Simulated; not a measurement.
The elements of this relaxed trial crystal are hidden behind letters.

```
lattice vectors (Å)
   3.8017    0.0000    0.0000
   0.0000    4.9537    3.1222
   0.0000   -4.9537    3.1222
fractional positions
X 0.5000 0.3643 0.7254
X 0.5000 0.7254 0.3643
Z 0.5000 0.1046 0.1046
Q 0.0000 0.7712 0.7712
```

Method: DFT PBE, scalar-relativistic, plane waves, PAW. The final run on the 4-atom cell used 420 eV, a Γ-centred 12×10×10 mesh, 0.10 eV smearing and no spin polarisation.

```
Space group                                 : Amm2 (No. 38)
Conventional cell                           : a = 3.802 Å, b = 9.907 Å, c = 6.244 Å
Volume per atom                             : 29.40 Å³
Density                                     : 6.02 g/cm³
Energy over the elements                    : +0.11 eV/atom
Gap on the 12×10×10 mesh of the 4-atom cell : 0 eV (a metal)
```

Energies are uncorrected and count from the elements' standard states at the same level.

**Question.** X is a p-block element of period 5, Z is a p-block element of period 5 and Q is a p-block element of period 4. Which elements are they?

**Answer.** X = In, Z = Sb, Q = As, so the formula is In2SbAs. Density times volume gives a mean mass of 6.02 × 29.40/1.6605 = 106.6 u per atom, and this set has 106.6 u. Around In lie 2 As at 2.97 Å, 2 Sb at 3.19–3.28 Å, 3 In at 3.41–3.58 Å, 2 In at 3.80 Å and 1 Sb at 3.93 Å; around Sb lie 2 As at 2.82 Å and 4 In at 3.19–3.28 Å; As is surrounded by 2 Sb at 2.82 Å and 4 In at 2.97 Å. Other sets within the hints have nearly the same mass, so mass alone doesn't settle it; this one was computed.

Spin–orbit coupling, which can matter for Sb, is left out. Symmetry constrained the relaxation, so the result can be a saddle point. Another cell of In2SbAs relaxed alike, in R3m (a Materials Project cell), lies 271 meV/atom lower, so this cell isn't the stable form at this level.

Wall-clock times with 4 atoms in the input, where recorded: PBE single point, 7.8 s; PBE cell relaxation (3 runs), 2.8 to 10 min each. They ran on one thread of Intel Xeon at 2.7 GHz. Launch command: `dft run input.yaml --threads 1 --pin off --max-ram 2560MiB --backend cpu --events-out ev --progress --plain --runs-dir out`. Each time covers all that its run computed. The hosts were shared, and the program was a development build.
